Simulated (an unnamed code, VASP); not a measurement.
## TiO in VASP and in the unnamed code

File POSCAR:

```
TiO
1.0
    3.0310000000      0.0000000000      0.0000000000
   -1.5155000000      2.6249229989      0.0000000000
    0.0000000000      0.0000000000      3.2377000000
Ti O
1 1
Direct
    0.6666666667      0.3333333333      0.0000000000
    0.0000000000      0.0000000000      0.5000000000
```

Contents of INCAR.step1:

```
SYSTEM = TiO
  ALGO = Normal
  EDIFF = 1E-5
  ENCUT = 520
  GGA = PE
  ISIF = 2
  ISMEAR = -1
  LASPH = .TRUE.
  LCHARG = .FALSE.
  LMAXMIX = 4
  LREAL = .FALSE.
  LWAVE = .TRUE.
  NELM = 80
  PREC = Accurate
  SIGMA = 0.05
```

Contents of INCAR.step2:

```
SYSTEM = TiO
  AEXX = 0.25
  ALGO = Normal
  EDIFF = 1E-6
  ENCUT = 520
  GGA = PS
  HFRCUT = -1
  ISIF = 2
  ISMEAR = -1
  ISTART = 1
  LASPH = .TRUE.
  LCHARG = .FALSE.
  LHFCALC = .TRUE.
  LMAXMIX = 4
  LREAL = .FALSE.
  LWAVE = .FALSE.
  NELM = 80
  PREC = Accurate
  PRECFOCK = Normal
  SIGMA = 0.05
```

KPOINTS

```
k-points
0
G
  5 5 4
  0 0 0
```

File KPOINTS_OPT:

```
path GMKGALHA,LM,KH
8
line-mode
reciprocal
 0.0000000000  0.0000000000  0.0000000000  G
 0.5000000000  0.0000000000  0.0000000000  M

 0.5000000000  0.0000000000  0.0000000000  M
 0.3333333333  0.3333333333  0.0000000000  K

 0.3333333333  0.3333333333  0.0000000000  K
 0.0000000000  0.0000000000  0.0000000000  G

 0.0000000000  0.0000000000  0.0000000000  G
 0.0000000000  0.0000000000  0.5000000000  A

 0.0000000000  0.0000000000  0.5000000000  A
 0.5000000000  0.0000000000  0.5000000000  L

 0.5000000000  0.0000000000  0.5000000000  L
 0.3333333333  0.3333333333  0.5000000000  H

 0.3333333333  0.3333333333  0.5000000000  H
 0.0000000000  0.0000000000  0.5000000000  A

 0.5000000000  0.0000000000  0.5000000000  L
 0.5000000000  0.0000000000  0.0000000000  M

 0.3333333333  0.3333333333  0.0000000000  K
 0.3333333333  0.3333333333  0.5000000000  H
```

Contents of input.yaml:

```yaml
crystal:
  lattice:
    - [3.031, 0.0, 0.0]
    - [-1.5155, 2.6249229989, 0.0]
    - [0.0, 0.0, 3.2377]
  atoms:
    - { symbol: Ti, position: [0.6666666667, 0.3333333333, 0.0] }
    - { symbol: O, position: [0.0, 0.0, 0.5] }
hamiltonian:
  xc: { exchange: pbesol, correlation: pbesol, exx: { coeff: 0.25 } }
  pseudopotentials: { kind: paw }
kpoints:
  mp_grid: { grid: [5, 5, 4] }
scf:
  occupations: { method: fermi_dirac, width: 0.05 }
output:
  forces: true
  stress: true
  eigenvalues: true
```

Alike in both runs: functional PBEsol0; k mesh 5 × 5 × 4; occupations fermi-dirac, width 0.05 eV; no spin polarisation.

|  | VASP | unnamed code |
| --- | --- | --- |
| version | VASP 6.6.1 | unnamed code |
| potentials or method | VASP PAW PBE potentials, release 64 (Ti_sv, O) | unnamed-code PAW |
| plane-wave cutoff (eV) | 520 | 420 |
| valence electrons in the cell | 18 | 18 |
| task | band structure | single point |

```csv
,VASP,unnamed code,unnamed code less VASP
gap on the k mesh at the Fermi level (eV),1.10,1.14,+0.039
least direct gap on the mesh (eV),1.10,1.14,+0.044
```

With one functional, cell and mesh, what is left measures potentials, basis and numerics.

Caveats: the k mesh is coarse (spacing up to 0.49 Å⁻¹), so the values aren't converged, least of all with exact exchange; the mesh misses the band edges, which the band path finds closer together (VASP); odd divisions of the mesh miss points on the zone boundary, where band edges often lie, so the gap on the mesh can be too wide (unnamed code).

How long it took:

|  | VASP | unnamed code |
| --- | --- | --- |
| wall time | not given | 16 s |
| run on | 1 core | 2 threads |
| processor | Intel Xeon Platinum 8488C (Sapphire Rapids) | AMD EPYC 7R13 (Zen 3) |
| GPUs | none | 1 NVIDIA H100 GPU |
| launch command | `mpirun -np 1 vasp_std > vasp.out` | not recorded |

Each run was timed once on a host shared with other jobs, which can slow it. A run may also have computed things that aren't shown. The unnamed code was a development build.
